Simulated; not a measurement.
What hybrid functionals make of ReB₂

Space group P6_3/mmc (No. 194). a = 2.900 Å, b = 2.900 Å, c = 7.476 Å, α = 90.00°, β = 90.00°, γ = 120.00°
| atom | site | symmetry | x | y | z |
| --- | --- | --- | --- | --- | --- |
| Re | 2c | -6m2 | 0.3333 | 0.6667 | 0.2500 |
| B | 4f | 3m. | 0.3333 | 0.6667 | 0.5479 |

All runs: unnamed code, plane waves and PAW, scalar-relativistic (no spin–orbit coupling), 8×8×4 k-mesh, Gaussian smearing of 0.05 eV, no spin polarisation. Semilocal reference PBE: gap zero (metallic on this mesh), pressure 3.2 GPa. The hybrids carry no U.

(1) How do gap and pressure depend on the exact exchange?

Answers

(1) 
| functional | gap | pressure (GPa) | stress xx / yy / zz (GPa) | cutoff (eV) | core-seconds |
| --- | --- | --- | --- | --- | --- |
| HSE06 | zero (metallic on this mesh) | -4.6 | -3.8 / -3.8 / -6.2 | 420 | 150 |
| HSE06-type hybrid with an exact-exchange fraction of 0.3 | zero (metallic on this mesh) | -6.1 | -5.1 / -5.1 / -8.2 | 420 | 160 |
| revPBE0 | zero (metallic on this mesh) | -2.2 | -1.6 / -1.6 / -3.4 | 420 | 180 |
| B3LYP | zero (metallic on this mesh) | 4.8 | 5.8 / 5.8 / 2.8 | 420 | 180 |

On shared hosts the hybrid runs at the reference's cutoff took roughly 27 to 32 times the core time of the semilocal one on the same mesh, with some more bands.

Caveats: core times come from shared hosts and scatter; exact exchange suits metals badly: it thins the states at the Fermi level; filled bands differ between k-points; gaps are read on a coarse mesh; stress loosely converged; the mesh of this hybrid run is coarse for a metal.

Hardware used for the timed runs behind this: 4 threads of Arm Neoverse N1. The machines were shared with other jobs. The program was a development build.
